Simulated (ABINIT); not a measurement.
# ZrN (Fm-3m) in ABINIT: a series of runs

The runs below take ZrN through equation of state, band structure, with BP86+D3(BJ), LDA, LDA-PZ, PBE.

Program: ABINIT 10.8.3 (patched build). These are calculated values, not measurements. Logs are shortened: lines on timing, memory, paths and dates and some standing lists are left out, and cuts for length are marked. The log counts tension as positive stress, the text compression.

**1. The structure**

It takes space group Fm-3m (No. 225, cubic). The conventional cell has a = 4.600 Å, b = 4.600 Å, c = 4.600 Å, α = 90.00°, β = 90.00°, γ = 90.00°. Zr (site symmetry m-3m) has 6 N at 2.30 Å as nearest neighbours. N (site symmetry m-3m) is surrounded by 6 Zr at 2.30 Å.

**2. Equation of state, BP86+D3(BJ)**

The input, run.abi:

```
# Datasets: one volume each
ndtset 7
getwfk -1
scalecart1 3*0.9795861087
scalecart2 3*0.9864848297
scalecart3 3*0.9932883884
scalecart4 3*1.0000000000
scalecart5 3*1.0066227096
scalecart6 3*1.0131594038
scalecart7 3*1.0196128224

# Pseudopotentials
pp_dirpath "./"
pseudos "Zr.GGA_PBE-JTH.xml, N.GGA_PBE-JTH.xml"

# Structure
acell 3.2526911935 3.2526911935 3.2526911935 Angstrom
rprim
     0.0000000000     0.7071067812     0.7071067812
     0.7071067812     0.0000000000     0.7071067812
     0.7071067812     0.7071067812     0.0000000000
ntypat 2
znucl 40 7
natom 2
typat 1 2
xred
     0.5000000000     0.5000000000     0.5000000000
     0.0000000000     0.0000000000     0.0000000000

# Plane-wave basis
ecut 25.0
pawecutdg 47.0

# k points
kptopt 1
ngkpt 10 10 10
nshiftk 1
shiftk 0.0 0.0 0.0

# Exchange and correlation
ixc -106132
vdw_xc 7

# Bands and occupations
nband 13
occopt 3
tsmear 0.00183747

# SCF cycle
nstep 100
tolvrs 1.0e-9

# Output
iomode 3
prtwf 1
prtden 0
prteig 0
prtebands 0
```

Potentials or basis: JTH PAW PBE v2.0.

The run is started by

```bash
> abinit run.abi > log 2>&1
```

run.abo:

```text
.Version 10.8.3 of ABINIT
 DATASET    1 : space group Fm -3 m (#225); Bravais cF (face-center cubic)
================================================================================
 Values of the parameters that define the memory need for DATASET  1.
     intxc =       0    ionmov =       0      iscf =      17    lmnmax =      18
     lnmax =       6     mgfft =      30  mpssoang =       3    mqgrid =    3001
     natom =       2  nloc_mem =       2    nspden =       1   nspinor =       1
    nsppol =       1      nsym =      48    n1xccc =       1    ntypat =       2
    occopt =       3   xclevel =       2
       mpw =         930          nfft =       27000          nkpt =          47
 PAW method is used; the additional fine FFT grid is defined by:
   mgfftf=        40    nfftf =     64000
================================================================================
================================================================================
[... 71 lines left out ...]
 DATASET    7 : space group Fm -3 m (#225); Bravais cF (face-center cubic)
================================================================================
 Values of the parameters that define the memory need for DATASET  7.
     intxc =       0    ionmov =       0      iscf =      17    lmnmax =      18
     lnmax =       6     mgfft =      30  mpssoang =       3    mqgrid =    3001
     natom =       2  nloc_mem =       2    nspden =       1   nspinor =       1
    nsppol =       1      nsym =      48    n1xccc =       1    ntypat =       2
    occopt =       3   xclevel =       2
       mpw =        1050          nfft =       27000          nkpt =          47
 PAW method is used; the additional fine FFT grid is defined by:
   mgfftf=        40    nfftf =     64000
================================================================================
================================================================================

--------------------------------------------------------------------------------
------------- Echo of variables that govern the present computation ------------
--------------------------------------------------------------------------------
 -outvars: echo values of preprocessed input variables --------
            acell      6.1466955279E+00  6.1466955279E+00  6.1466955279E+00 Bohr
              amu      9.12240000E+01  1.40067400E+01
             ecut      2.50000000E+01 Hartree
           getwfk          -1
              ixc     -106132
           jdtset        1    2    3    4    5    6    7
         kptrlatt       10    0    0      0   10    0      0    0   10
          kptrlen1     6.02121755E+01
          kptrlen2     6.06362189E+01
          kptrlen3     6.10544129E+01
          kptrlen4     6.14669553E+01
          kptrlen5     6.18740331E+01
          kptrlen6     6.22758238E+01
          kptrlen7     6.26724958E+01
            natom           2
            nband          13
           ndtset           7
            ngfft          30      30      30
          ngfftdg          40      40      40
             nkpt          47
            nstep         100
             nsym          48
           ntypat           2
           occopt           3
        pawecutdg      4.70000000E+01 Hartree
         pawxcdev           0
           prtden           0
        prtebands           0
           prteig           0
            rprim1     0.0000000000E+00  6.9267198023E-01  6.9267198023E-01
                       6.9267198023E-01  0.0000000000E+00  6.9267198023E-01
                       6.9267198023E-01  6.9267198023E-01  0.0000000000E+00
            rprim2     0.0000000000E+00  6.9755011263E-01  6.9755011263E-01
                       6.9755011263E-01  0.0000000000E+00  6.9755011263E-01
                       6.9755011263E-01  6.9755011263E-01  0.0000000000E+00
            rprim3     0.0000000000E+00  7.0236095512E-01  7.0236095512E-01
                       7.0236095512E-01  0.0000000000E+00  7.0236095512E-01
                       7.0236095512E-01  7.0236095512E-01  0.0000000000E+00
            rprim4     0.0000000000E+00  7.0710678120E-01  7.0710678120E-01
                       7.0710678120E-01  0.0000000000E+00  7.0710678120E-01
                       7.0710678120E-01  7.0710678120E-01  0.0000000000E+00
            rprim5     0.0000000000E+00  7.1178974407E-01  7.1178974407E-01
                       7.1178974407E-01  0.0000000000E+00  7.1178974407E-01
                       7.1178974407E-01  7.1178974407E-01  0.0000000000E+00
            rprim6     0.0000000000E+00  7.1641188486E-01  7.1641188486E-01
                       7.1641188486E-01  0.0000000000E+00  7.1641188486E-01
                       7.1641188486E-01  7.1641188486E-01  0.0000000000E+00
            rprim7     0.0000000000E+00  7.2097514092E-01  7.2097514092E-01
                       7.2097514092E-01  0.0000000000E+00  7.2097514092E-01
                       7.2097514092E-01  7.2097514092E-01  0.0000000000E+00
          spgroup         225
           tolvrs      1.00000000E-09
           tsmear      1.83747000E-03 Hartree
            typat      1  2
           useylm           1
           vdw_xc           7
           xangst1     2.2530480501E+00  2.2530480501E+00  2.2530480501E+00
                       0.0000000000E+00  0.0000000000E+00  0.0000000000E+00
           xangst2     2.2689151084E+00  2.2689151084E+00  2.2689151084E+00
                       0.0000000000E+00  0.0000000000E+00  0.0000000000E+00
           xangst3     2.2845632934E+00  2.2845632934E+00  2.2845632934E+00
                       0.0000000000E+00  0.0000000000E+00  0.0000000000E+00
           xangst4     2.3000000001E+00  2.3000000001E+00  2.3000000001E+00
                       0.0000000000E+00  0.0000000000E+00  0.0000000000E+00
           xangst5     2.3152322322E+00  2.3152322322E+00  2.3152322322E+00
                       0.0000000000E+00  0.0000000000E+00  0.0000000000E+00
           xangst6     2.3302666288E+00  2.3302666288E+00  2.3302666288E+00
                       0.0000000000E+00  0.0000000000E+00  0.0000000000E+00
           xangst7     2.3451094916E+00  2.3451094916E+00  2.3451094916E+00
                       0.0000000000E+00  0.0000000000E+00  0.0000000000E+00
            xcart1     4.2576437632E+00  4.2576437632E+00  4.2576437632E+00
                       0.0000000000E+00  0.0000000000E+00  0.0000000000E+00
            xcart2     4.2876281578E+00  4.2876281578E+00  4.2876281578E+00
                       0.0000000000E+00  0.0000000000E+00  0.0000000000E+00
            xcart3     4.3171989418E+00  4.3171989418E+00  4.3171989418E+00
                       0.0000000000E+00  0.0000000000E+00  0.0000000000E+00
            xcart4     4.3463700897E+00  4.3463700897E+00  4.3463700897E+00
                       0.0000000000E+00  0.0000000000E+00  0.0000000000E+00
            xcart5     4.3751548366E+00  4.3751548366E+00  4.3751548366E+00
                       0.0000000000E+00  0.0000000000E+00  0.0000000000E+00
            xcart6     4.4035657288E+00  4.4035657288E+00  4.4035657288E+00
                       0.0000000000E+00  0.0000000000E+00  0.0000000000E+00
            xcart7     4.4316146744E+00  4.4316146744E+00  4.4316146744E+00
                       0.0000000000E+00  0.0000000000E+00  0.0000000000E+00
             xred      5.0000000000E-01  5.0000000000E-01  5.0000000000E-01
                       0.0000000000E+00  0.0000000000E+00  0.0000000000E+00
            znucl       40.00000    7.00000

================================================================================

 chkinp: Checking input parameters for consistency, jdtset=   1.

 chkinp: Checking input parameters for consistency, jdtset=   2.
[... 31 lines left out ...]
 getcut: wavevector=  0.0000  0.0000  0.0000  ngfft=  30  30  30
         ecut(hartree)=     25.000   => boxcut(ratio)=   2.21607

 getcut : COMMENT -
  Note that boxcut > 2.2 ; recall that boxcut=Gcut(box)/Gcut(sphere) = 2
  is sufficient for exact treatment of convolution.
  Such a large boxcut is a waste : you could raise ecut
  e.g. ecut=   30.693588 Hartrees makes boxcut=2

 Fine grid specifications (used for densities):

 getcut: wavevector=  0.0000  0.0000  0.0000  ngfft=  40  40  40
         ecut(hartree)=     47.000   => boxcut(ratio)=   2.15259

--- Pseudopotential description ------------------------------------------------
- pspini: atom type   1  psp file is ./Zr.GGA_PBE-JTH.xml
 Pseudopotential format is: paw10
 basis_size (lnmax)=  6 (lmn_size= 18), orbitals=   0   0   1   1   2   2
 Spheres core radius: rc_sph= 2.22030268
 Shapefunction is BESSEL type: shapef(r,l)=aa(1,l)*jl(q(1,l)*r)+aa(2,l)*jl(q(2,l)*r)
 Radius for shape functions =  2.22030268
 Compensation charge density is not taken into account in XC energy/potential

- pspini: atom type   2  psp file is ./N.GGA_PBE-JTH.xml
 Pseudopotential format is: paw10
 basis_size (lnmax)=  4 (lmn_size=  8), orbitals=   0   0   1   1
 Spheres core radius: rc_sph= 1.20497474
 Shapefunction is SIN type: shapef(r)=[sin(pi*r/rshp)/(pi*r/rshp)]**2
 Radius for shape functions =  1.00243812
 Compensation charge density is not taken into account in XC energy/potential

   3.17775973E+02                                ecore*ucvol(ha*bohr**3)
--------------------------------------------------------------------------------

================================================================================

--- !BeginCycle
iteration_state: {dtset: 1, }
solver: {iscf: 17, nstep: 100, nline: 4, wfoptalg: 10, }
tolerances: {tolvrs: 1.00E-09, }
...
[... 166 lines left out ...]
 getcut: wavevector=  0.0000  0.0000  0.0000  ngfft=  30  30  30
         ecut(hartree)=     25.000   => boxcut(ratio)=   2.20057

 getcut : COMMENT -
  Note that boxcut > 2.2 ; recall that boxcut=Gcut(box)/Gcut(sphere) = 2
  is sufficient for exact treatment of convolution.
  Such a large boxcut is a waste : you could raise ecut
  e.g. ecut=   30.265794 Hartrees makes boxcut=2

 Fine grid specifications (used for densities):

 getcut: wavevector=  0.0000  0.0000  0.0000  ngfft=  40  40  40
         ecut(hartree)=     47.000   => boxcut(ratio)=   2.13754
--------------------------------------------------------------------------------
[... 1063 lines left out ...]
-Cartesian components of stress tensor (GPa)         [Pressure= -2.5538E+01 GPa]
- sigma(1 1)=  2.55383829E+01  sigma(3 2)=  0.00000000E+00
- sigma(2 2)=  2.55383829E+01  sigma(3 1)=  0.00000000E+00
- sigma(3 3)=  2.55383829E+01  sigma(2 1)=  0.00000000E+00

== END DATASET(S) ==============================================================
================================================================================

 -outvars: echo values of variables after computation  --------
            acell      6.1466955279E+00  6.1466955279E+00  6.1466955279E+00 Bohr
           etotal1    -5.7765622219E+01
           etotal2    -5.7765453566E+01
           etotal3    -5.7764678220E+01
           etotal4    -5.7763356627E+01
           etotal5    -5.7761545397E+01
           etotal6    -5.7759301087E+01
           etotal7    -5.7756660575E+01
            fcart1    -0.0000000000E+00 -0.0000000000E+00 -0.0000000000E+00
                      -0.0000000000E+00 -0.0000000000E+00 -0.0000000000E+00
            fcart2    -0.0000000000E+00 -0.0000000000E+00 -0.0000000000E+00
                      -0.0000000000E+00 -0.0000000000E+00 -0.0000000000E+00
            fcart3    -0.0000000000E+00 -0.0000000000E+00 -0.0000000000E+00
                      -0.0000000000E+00 -0.0000000000E+00 -0.0000000000E+00
            fcart4    -0.0000000000E+00 -0.0000000000E+00 -0.0000000000E+00
                      -0.0000000000E+00 -0.0000000000E+00 -0.0000000000E+00
            fcart5    -0.0000000000E+00 -0.0000000000E+00 -0.0000000000E+00
                      -0.0000000000E+00 -0.0000000000E+00 -0.0000000000E+00
[... 38 lines left out ...]
                       0.0000000000E+00  0.0000000000E+00  0.0000000000E+00
           xangst1     2.2530480501E+00  2.2530480501E+00  2.2530480501E+00
                       0.0000000000E+00  0.0000000000E+00  0.0000000000E+00
           xangst2     2.2689151084E+00  2.2689151084E+00  2.2689151084E+00
                       0.0000000000E+00  0.0000000000E+00  0.0000000000E+00
           xangst3     2.2845632934E+00  2.2845632934E+00  2.2845632934E+00
                       0.0000000000E+00  0.0000000000E+00  0.0000000000E+00
           xangst4     2.3000000001E+00  2.3000000001E+00  2.3000000001E+00
                       0.0000000000E+00  0.0000000000E+00  0.0000000000E+00
           xangst5     2.3152322322E+00  2.3152322322E+00  2.3152322322E+00
                       0.0000000000E+00  0.0000000000E+00  0.0000000000E+00
           xangst6     2.3302666288E+00  2.3302666288E+00  2.3302666288E+00
                       0.0000000000E+00  0.0000000000E+00  0.0000000000E+00
           xangst7     2.3451094916E+00  2.3451094916E+00  2.3451094916E+00
                       0.0000000000E+00  0.0000000000E+00  0.0000000000E+00
             xred      5.0000000000E-01  5.0000000000E-01  5.0000000000E-01
                       0.0000000000E+00  0.0000000000E+00  0.0000000000E+00
 Calculation completed.
```

It took 2.3 min on 1 thread of Arm Neoverse V2, shared host; peak memory 0.16 GiB.

Results:

```yaml
Equilibrium_volume: 11.49 Å³/atom
Bulk_modulus: 280 GPa
Pressure_derivative_of_the_bulk_modulus: 4.2
```

Energy against volume, from the lowest point:
| volume (Å³/atom) | energy (meV/atom) |
| --- | --- |
| 11.437 | 0.00 |
| 11.680 | 2.29 |
| 11.924 | 12.84 |
| 12.167 | 30.82 |
| 12.410 | 55.47 |
| 12.654 | 86.00 |
| 12.897 | 121.93 |

Caveat: the cutoff is too short for stress, so the log's stress isn't used; pressures at fixed basis lie under the slope of the energies; the PAW data sets were made with another functional, which shifts forces and pressure a little.

(Continued in part 2 of 2.)
